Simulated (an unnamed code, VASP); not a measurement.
# Mg3Sb: VASP beside the unnamed code

INCAR

```
SYSTEM = Mg3Sb
PREC = Accurate
ENCUT = 600
EDIFF = 1E-7
ISMEAR = -1
SIGMA = 0.05
LREAL = .FALSE.
LASPH = .TRUE.
NELM = 80
ALGO = Fast
ISIF = 3
LWAVE = .FALSE.
LCHARG = .FALSE.
GGA = B5
ALDAX = 1.0
AGGAX = 1.0
AGGAC = 1.0
ALDAC = 0.0
IBRION = 2
NSW = 40
EDIFFG = -0.01
```

File KPOINTS:

```
regular mesh
0
G
  5 5 5
  0 0 0
```

Contents of POSCAR:

```
Mg3Sb
1.0
    0.0000000000      3.6508170000      3.6508170000
    3.6508170000      0.0000000000      3.6508170000
    3.6508170000      3.6508170000      0.0000000000
Sb Mg
1 3
Direct
    0.5000000000      0.5000000000      0.5000000000
    0.7500000000      0.7500000000      0.7500000000
    0.2500000000      0.2500000000      0.2500000000
    0.0000000000      0.0000000000      0.0000000000
```

input.yaml

```yaml
crystal:
  lattice:
    - [0.0, 3.650817, 3.650817]
    - [3.650817, 0.0, 3.650817]
    - [3.650817, 3.650817, 0.0]
  atoms:
    - { symbol: Sb, position: [0.5, 0.5, 0.5] }
    - { symbol: Mg, position: [0.75, 0.75, 0.75] }
    - { symbol: Mg, position: [0.25, 0.25, 0.25] }
    - { symbol: Mg, position: [0.0, 0.0, 0.0] }
hamiltonian:
  xc: blyp
  pseudopotentials: { kind: paw }
kpoints:
  mp_grid: { grid: [5, 5, 5] }
scf:
  occupations: { method: fermi_dirac, width: 0.05 }
output:
  forces: true
  stress: true
  eigenvalues: true
  write_density: true
  write_potential: true
  elf: true
  volumetric_format: npy
relax:
  f_tol: 0.01
  max_steps: 40
  cell: { stress_tol: 0.05 }
```

The cell comes from a database or a generator and needn't be the stable form of this composition.

Alike in both runs: task relaxation of cell and atoms; functional BLYP; k mesh 5 × 5 × 5; occupations fermi-dirac, width 0.05 eV; no spin polarisation.

|  | VASP | unnamed code |
| --- | --- | --- |
| version | VASP 6.6.1 | unnamed code |
| potentials or method | VASP PAW PBE potentials, release 64 (Sb, Mg) | unnamed-code PAW |
| plane-wave cutoff (eV) | 600 | 420 |
| valence electrons in the cell | 11 | 45 |

The unnamed code gave:

* gap on the k mesh at the Fermi level, each at its own relaxed structure (eV): none
* relaxed volume (Å³/atom): 25.67
* relaxed cell length with the largest relative difference (Å): 5.256
* energy change over the relaxation (meV/atom): -7

Question: Which values does VASP return?

Answer: gap on the k mesh at the Fermi level, each at its own relaxed structure (eV): none; relaxed volume (Å³/atom): 25.73; relaxed cell length with the largest relative difference (Å): 5.260; energy change over the relaxation (meV/atom): -8.

A gap of «none» marks a metal or a gap that the smearing closes. The two sets of potentials don't hold the same shells in valence.

Caveats: the PAW data sets were made with another functional, which shifts forces and pressure a little (VASP); the plane-wave basis is chosen anew once the cell has moved, so the energies of steps on either side of that aren't comparable (unnamed code); the PAW data sets come from PBE, with cores solved anew for the run's functional, which leaves a small shift of forces and pressure (unnamed code). The runs have no spin-orbit coupling, so splittings on Sb are missing.

How long it took:

|  | VASP | unnamed code |
| --- | --- | --- |
| wall time | not given | 5.2 s |
| run on | 1 core | 2 threads |
| processor | Intel Xeon 6975P-C (Granite Rapids) | Intel Xeon Platinum 8259CL (Skylake/Cascade Lake) |
| launch command | `mpirun -np 1 vasp_std > vasp.out` | `dft run input.yaml --threads 2 --pin off --max-ram 5632MiB --backend cpu --events-out ev --progress --plain --runs-dir out` |

Each run was timed once on a shared host, so it is rough. The unnamed code's time covers its whole relaxation, of 4 steps. The unnamed code was a development build. These times show the scale of the cost.
